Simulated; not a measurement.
# Electric field gradients in LaN

```xyz
4
Lattice="4.4585 0.0000 0.0000 0.0000 4.4585 0.0000 0.0000 0.0000 3.7561" Properties=species:S:1:pos:R:3 pbc="T T T"
La    2.2292    0.0000    0.9822
La    0.0000    2.2292    2.7739
N     2.2292    2.2292    0.0000
N     0.0000    0.0000    0.0000
```

Atom numbers follow the list: La1, La2, N3, N4.

The cell is the one relaxed in the Materials Project (mp-1018049), not relaxed further here; entries there can be hypothetical.

Levels of theory: DFT, PBE, all-electron PAW with datasets made for the crystal, scalar-relativistic; DFT, PBE, PAW with the program's default frozen-core files, scalar-relativistic.

For the crystal-made all-electron datasets (AE datasets): a Γ-centred 7×7×8 k mesh, Fermi–Dirac smearing of 0.01 eV, cutoff 300 eV (chosen by the program for this cell), no spin polarisation. PAW takes a cutoff of 420 eV at this cell. The runs share mesh, smearing and spin set-up.

In a metal, gradients converge slowly with the k mesh: the values move by tens of per cent from one mesh to another, at times in sign, so only the comparison on one mesh counts.

Spin–orbit coupling is left out, which moves gradients at and beside heavy atoms by some per cent and at worst by a factor of two.

Vzz is the principal value of largest size of the traceless field-gradient tensor, in 10²¹ V/m², and η = (Vxx − Vyy)/Vzz with |Vzz| ≥ |Vyy| ≥ |Vxx|.

```json
{"site": "La1", "site symmetry": "4mm", "Vzz (η), AE datasets": "?", "Vzz (η), PAW": "?"}
{"site": "N3", "site symmetry": "-4m2", "Vzz (η), AE datasets": "1.80 (η = 0.00)", "Vzz (η), PAW": "1.80 (η = 0.00)"}
```

**Question.** Fill in "Vzz (η), PAW" for the row "La1".

**Answer.** 17.63 (η = 0.00).

**Question.** What belongs in the row "La1", column "Vzz (η), AE datasets"?

**Answer.** 17.80 (η = 0.00).

**Question.** Taking Q(N-14) = 0.0204 b, what quadrupole coupling constant follows at N3 from AE datasets?

**Answer.** Cq = eQVzz/h = 24.180 MHz × 0.0204 × (1.80) = 0.888 MHz.

**Question.** Taking Q(La-139) = 0.201 b, what quadrupole coupling constant follows at La1 from AE datasets?

**Answer.** Cq = eQVzz/h = 24.180 MHz × 0.201 × (17.80) = 86.5 MHz.

Of two timed runs behind this (inputs of 4 atoms), the shorter needed 31 s of wall time and the longer 32 s, on one thread of Arm Neoverse V1. Launch command: `dft run input.yaml --threads 1 --pin off --max-ram 4096MiB --backend cpu --events-out ev --progress --plain --runs-dir out`. The hosts were shared with other jobs. The program was a development build.
